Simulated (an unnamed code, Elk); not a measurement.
**LaBi (Fm-3m): two all-electron programs compared**

```
La Bi
1.0
     0.00000    3.28250    3.28250
     3.28250    0.00000    3.28250
     3.28250    3.28250    0.00000
La Bi
1 1
Direct
  0.00000 0.00000 0.00000
  0.50000 0.50000 0.50000
```

Cell and positions are as listed in the database, not relaxed. Both programs use LDA, scalar-relativistic bands, a 8×8×8 mesh for the density and a 12×12×12 mesh for the levels. Elk 11.2.3 with local patches: APW+lo, RKmax 7.5, extra and conduction local orbitals on the fine mesh. The unnamed code: LAPW with a basis error target of 1 meV/atom.

(1) How do the interband spectra along x compare, as means of ε₂ over windows of 3 eV (independent particles; Gaussian lines of σ = 0.15 eV in the unnamed code, Lorentzian lines of half width 0.14 eV in Elk)?

Results:

(1) 

| window (eV) | Elk | unnamed code | unnamed code/Elk |
| --- | --- | --- | --- |
| 3 to 6 | 10.32 | 10.68 | 1.03 |
| 6 to 9 | 2.36 | 2.24 | 0.95 |
| 9 to 12 | 1.05 | 1.02 | 0.97 |
| 12 to 15 | 0.66 | 0.64 | 0.97 |
| 15 to 18 | 0.53 | 0.50 | 0.94 |
| 18 to 21 | 1.74 | 1.84 | 1.05 |
| 21 to 24 | 0.50 | 0.45 | 0.91 |
| 24 to 27 | 0.39 | 0.39 | 1.00 |

Lorentzian tails move some weight between windows, most of all next to a gap or a strong peak.

Limits of these numbers: no spin-orbit coupling on heavy atoms; an audit marked the listed cell as up to 0.3 per cent off later refinements; these sums move with the mesh, by several per cent and more for small sheets; Fermi surface not resolved by the mesh.

Wall times with 2 atoms in the input: LDA band structure in the unnamed code, 97 s on one thread of Intel Xeon Platinum 8488C (Sapphire Rapids). The times give a sense of scale. The hosts were shared with other jobs. The unnamed code was a development build.
